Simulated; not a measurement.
GaP: the change of energy above lowest point with volume scale

Results calculated with an electronic-structure code, not measured. Free energy against uniform scaling of the volume at fixed shape and fractions; periodic cell, basis, potentials, k mesh and filling as listed.

The cell before it is scaled or strained (space group R-3m, No. 166):
```
GaP
1.0
      1.9430     1.1218     6.4308
     -1.9430     1.1218     6.4308
      0.0000    -2.2436     6.4308
Ga P
2 2
Direct
  0.43537 0.43537 0.43537
  0.56463 0.56463 0.56463
  0.05739 0.05739 0.05739
  0.94261 0.94261 0.94261
```

Settings of every row: functional LDA; dispersion none; potentials PAW; wave cutoff 500 eV; density cutoff 2000 eV; k mesh 5x5x5; k shift 0x0x0; occupations fixed; smearing width 0 eV; spin none.

Limits: coarse k mesh, up to 40 meV an atom off; the cell comes from a prototype or a list of computed structures and needn't be the stable phase.

```
row  volume scale  V (Å³/atom)  energy above lowest point (meV/atom)
  1          0.88       18.502                                  19.8
  2          0.92       19.343                                     0
  3          0.96       20.184                                   1.3
  4             1       21.025                                  19.1
  5          1.04       21.866                                  50.1
  6          1.08       22.707                                  91.3
  7          1.12       23.548                                     ?
```

Question: what energy above lowest point should row 7 give?

Worked fit of energy above lowest point. Take u = (V_r/V)^(2/3) − 1 with V_r = 20.605 Å³ an atom, which is twice the finite (Eulerian) strain; such expansions in the strain, on which the Birch-Murnaghan equation of state is built, carry the rest volume and the bulk modulus. The shown rows have u = 0.07441, 0.04304, 0.01386, -0.01336, -0.03883, -0.06271. Least squares give energy above lowest point = 8.38 − 662 × u + 10726 × u² + 3129 × u³ meV/atom; a parabola predicts inner rows, each left out in turn, worse (root mean square 0.32 against 0.047 meV/atom). All shown rows lie on it to the printed digit. Its lowest point lies at u = 0.0305, or V = 19.7 Å³ an atom, and the curvature there gives the bulk modulus at fixed shape and fractions, B = (4/9)(1 + u)² E″(u)/V = 84.5 GPa. Letting shape and atoms relax would as a rule lower it, by much in layered, chain or molecular crystals. The withheld row has u = -0.08516, so the fit gives 8.38 − 662 × (-0.08516) + 10726 × (-0.08516)² + 3129 × (-0.08516)³ = 140.6 meV/atom.

The calculation gave 140.6 meV/atom. The fit meets it to the printed digit. This row lies beyond the range of the fit.

Time and hardware: 7 timed runs behind this (inputs of 4 atoms) took 1.4 to 1.9 s of wall time each (median 1.6 s), on one thread of Arm Neoverse V2. The hosts were shared with other jobs. The program was a development build.
